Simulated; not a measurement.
CaF2: short molecular dynamics at 800 K

All numbers below come from an electronic-structure code, DFT PBEsol, scalar-relativistic, plane waves, PAW. Settings: plane waves to 420 eV, k-mesh 2×2×2 (shifted by 0.5, 0.5, 0.5 steps), Fermi–Dirac smearing 0.069 eV. The mesh is coarse. No spin polarisation.

18 atoms, starting at 1.02 times the perfect crystal's volume (space group Fm-3m, the cell as given, not relaxed at this level); constant energy, velocities drawn at 800 K, fixed cell; 30 steps of 8 fs. The run is short and not equilibrated. The time step is too long for these atoms, so the motion is inaccurate.

First frame:

```yaml
crystal:
  lattice:
    - [-5.49868, -2.74934, -2.74934]
    - [-2.74934, -5.49868, 2.74934]
    - [-5.49868, 2.74934, 2.74934]
  atoms:
    - { symbol: Ca, position: [0.66667, 0.66667, 0.00000] }
    - { symbol: Ca, position: [0.33333, 0.33333, 0.00000] }
    - { symbol: Ca, position: [0.00000, 0.00000, 0.00000] }
    - { symbol: Ca, position: [0.83333, 0.33333, 0.50000] }
    - { symbol: Ca, position: [0.50000, 0.00000, 0.50000] }
    - { symbol: Ca, position: [0.16667, 0.66667, 0.50000] }
    - { symbol: F, position: [0.29167, 0.66667, 0.12500] }
    - { symbol: F, position: [0.95833, 0.33333, 0.12500] }
    - { symbol: F, position: [0.62500, 0.00000, 0.12500] }
    - { symbol: F, position: [0.45833, 0.33333, 0.62500] }
    - { symbol: F, position: [0.12500, 0.00000, 0.62500] }
    - { symbol: F, position: [0.79167, 0.66667, 0.62500] }
    - { symbol: F, position: [0.54167, 0.66667, 0.37500] }
    - { symbol: F, position: [0.20833, 0.33333, 0.37500] }
    - { symbol: F, position: [0.87500, 0.00000, 0.37500] }
    - { symbol: F, position: [0.70833, 0.33333, 0.87500] }
    - { symbol: F, position: [0.37500, 0.00000, 0.87500] }
    - { symbol: F, position: [0.04167, 0.66667, 0.87500] }
```

* Mean temperature over the second half: 417 K
* Mean pressure over the second half (kinetic part included): -1.0 GPa
* Mean potential energy above the perfect crystal (as given, at volume ratio 1; besides heat the difference comes from the volume, 2 % larger, and the crystal's own pressure of -1.9 GPa; its own run had another smearing, without effect beside its gap): 53 meV/atom
* Drift of the conserved energy over the run: 1 meV/atom
* Mean-square drift of Ca from first to last step (mean shift of all atoms removed): 0.02 Å²
* Mean-square drift of F from first to last step (mean shift of all atoms removed): 0.03 Å²

Pair distribution functions g(r), second half of the run, up to half the cell's height:

```
r (Å) Ca-F  F-F
 1.95   0.0  0.0
 2.05   0.1  0.0
 2.15   1.3  0.0
 2.25   5.6  0.0
 2.35   7.6  0.1
 2.45   5.2  0.3
 2.55   2.4  0.7
 2.65   1.0  3.0
```

Along the run (potential energy from its first value; pressure with the kinetic part):

| t (fs) | T (K) | ΔE_pot (meV/atom) | P (GPa) |
| --- | --- | --- | --- |
| 0.0 | 800 | 0.0 | -2.6 |
| 8.0 | 705 | 12.4 | -2.3 |
| 16.0 | 487 | 40.1 | -1.7 |
| 24.0 | 290 | 65.1 | -1.0 |
| 32.0 | 221 | 73.5 | -0.5 |
| 40.0 | 273 | 66.2 | -0.4 |
| 48.0 | 348 | 56.4 | -0.3 |
| 56.0 | 357 | 55.2 | -0.3 |
| 64.0 | 301 | 62.6 | -0.2 |
| 72.0 | 235 | 71.1 | -0.1 |
| 80.0 | 221 | 73.0 | 0.0 |
| 88.0 | 272 | 66.4 | 0.0 |
| 96.0 | 352 | 56.2 | -0.1 |
| 104.0 | 407 | 49.3 | -0.3 |
| 112.0 | 423 | 47.7 | -0.5 |
| 120.0 | 438 | 46.2 | -0.8 |
| 128.0 | 483 | 40.5 | -1.2 |
| 136.0 | 528 | 34.6 | -1.5 |
| 144.0 | 529 | 34.5 | -1.7 |
| 152.0 | 480 | 40.6 | -1.7 |
| 160.0 | 409 | 49.6 | -1.5 |
| 168.0 | 350 | 56.9 | -1.3 |
| 176.0 | 336 | 58.8 | -1.0 |
| 184.0 | 370 | 54.2 | -0.9 |
| 192.0 | 411 | 48.8 | -0.7 |
| 200.0 | 413 | 48.6 | -0.7 |
| 208.0 | 373 | 53.7 | -0.5 |
| 216.0 | 329 | 59.6 | -0.4 |
| 224.0 | 336 | 58.9 | -0.4 |
| 232.0 | 409 | 49.4 | -0.6 |
| 240.0 | 484 | 39.6 | -0.9 |

Wall times with 18 atoms in the input: PBEsol single point, 4.8 s; PBEsol dynamics run, 2.2 min. They ran on 4 threads (processor not recorded). Launch command: `dft run input.yaml --threads 4 --pin off --max-ram 5120MiB --backend cpu --events-out ev --progress --plain --runs-dir out`. Each time covers all that its run computed. The program was a development build.
